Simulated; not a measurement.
The system is AgAu.

```
Au Ag
1.0
     2.93517    0.00000    0.00000
    -1.46758    2.54193    0.00000
     0.00000    0.00000    4.69691
Au Ag
1 1
Direct
  0.66667 0.33333 0.00000
  0.00000 0.00000 0.50000
```

The cell comes from a database or a generator and needn't be the stable form of this composition.

Program: an electronic-structure code. Alike in all runs: task band structure; potentials or basis all-electron LAPW, scalar-relativistic; no spin polarisation; cell as given; cutoff (eV) 242; smearing fermi-dirac 0.05 eV; basis error allowed 0.001 eV/atom.

Question: Order these runs on this cell by their pressure, lowest first.
A. level LDA; k mesh 10 × 10 × 6
B. level PBEsol; k mesh 8 × 8 × 4
C. level r2SCAN; k mesh 10 × 10 × 6

Answer: A (-9.3 GPa), B (-4.7 GPa), C (-0.3 GPa).

Caveats: the k mesh is thin for a metal, which can move the energy by tens of meV per atom (some runs).

Not every run made on this cell is shown here.

Timing: 3 timed runs behind this (inputs of 2 atoms) took 45 to 63 s of wall time each, on one thread of Arm Neoverse V2 or Intel Xeon at 2.5 GHz (Skylake/Cascade Lake). The hosts were shared, so the times are rough. The program was a development build.
